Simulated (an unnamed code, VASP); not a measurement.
Given: the input of a run of VASP 6.6.1 on CuO.

File INCAR:

```
SYSTEM = CuO
PREC     = Accurate       ! precision mode
ENCUT    = 520            ! plane-wave cutoff, eV
EDIFF    = 1E-6           ! SCF threshold, eV
ISMEAR   = -1             ! smearing method
SIGMA    = 0.03           ! smearing width, eV
LREAL    = .False.        ! projectors in reciprocal space
LASPH    = .True.         ! aspherical terms in the spheres
NELM     = 60             ! most SCF steps
ALGO     = Normal         ! electronic algorithm
ISIF     = 2              ! what is computed and relaxed
LWAVE    = .False.        ! write WAVECAR
LCHARG   = .False.        ! write CHGCAR
GGA      = PE             ! functional
NBANDS   = 25             ! bands
```

The input KPOINTS:

```
regular mesh
0
Gamma
  6 6 3
  0 0 0
```

POSCAR

```
CuO
1.0
    2.3446497600     -1.7133998200      0.0000000000
    2.3446497600      1.7133998200      0.0000000000
   -0.8605499100      0.0000000000      5.0594394800
Cu O
2 2
Direct
    0.0032000000      0.4968000000      0.0000000000
    0.4968000000      0.0032000000      0.5000000000
    0.5714000000      0.4056000000      0.2537000000
    0.4056000000      0.5714000000      0.7537000000
```

Potentials or basis: VASP PAW PBE potentials, release 64 (Cu, O).

The run is started by

```sh
$ cat potpaw_PBE.64/Cu/POTCAR potpaw_PBE.64/O/POTCAR > POTCAR
$ mpirun -np 1 vasp_std > vasp.out
```

Translate it to the unnamed code. Potentials there: all-electron LAPW, scalar-relativistic.

As run (the cutoff follows the program's own potentials):

input.yaml

```yaml
crystal:
  lattice:
    - [2.34464976, -1.71339982, 0.0]
    - [2.34464976, 1.71339982, 0.0]
    - [-0.86054991, 0.0, 5.05943948]
  atoms:
    - { symbol: Cu, position: [0.0032, 0.4968, 0.0] }
    - { symbol: Cu, position: [0.4968, 0.0032, 0.5] }
    - { symbol: O, position: [0.5714, 0.4056, 0.2537] }
    - { symbol: O, position: [0.4056, 0.5714, 0.7537] }
kpoints:
  mp_grid: { grid: [6, 6, 3] }
scf:
  occupations: { method: fermi_dirac, width: 0.03 }
hamiltonian:
  xc: pbe
  pseudopotentials: { kind: all_electron, lapw: { basis_error: 0.002 } }
output:
  forces: true
  stress: true
  eigenvalues: true
```

Potentials or basis: all-electron LAPW, scalar-relativistic.

The run is started by

```bash
$ dft run input.yaml --threads 2 --pin off --max-ram 6144MiB --backend cpu --events-out ev --progress --plain --runs-dir out
```

Both were run:

|  | VASP | unnamed code | unnamed code less VASP |
| --- | --- | --- | --- |
| gap on the k mesh at the Fermi level (eV) | none | none | - |
| pressure (GPa) | 6.5 | 5.7 | -0.74 |
| largest component of the traceless stress (GPa) | 1.88 | 1.82 | -0.052 |
| rms of the force components (eV/Å) | 0.427 | 0.416 | -0.0110 |

Atom by atom the forces differ by 0.023 eV/Å (rms over components). A gap of «none» marks a metal or a gap that the smearing closes. The unnamed code ran all-electron here, so the differences hold the error of VASP's frozen core and of both bases.

Caveats: the k mesh is coarse (spacing up to 0.41 Å⁻¹), so the values aren't converged; the run has no spin polarisation; semilocal functionals often make such compounds metallic where correlation or magnetic order opens a gap, which also shifts bond lengths; the k mesh is thin for a metal, which can move the energy by tens of meV per atom (unnamed code).

Cost of the runs:

- unnamed code: 20 s of wall time on 2 threads of an Arm Neoverse V2, started by `dft run input.yaml --threads 2 --pin off --max-ram 6144MiB --backend cpu --events-out ev --progress --plain --runs-dir out`.

Each run was timed once on a shared host, so it is rough. A run may also have computed things that aren't shown. The unnamed code was a development build.
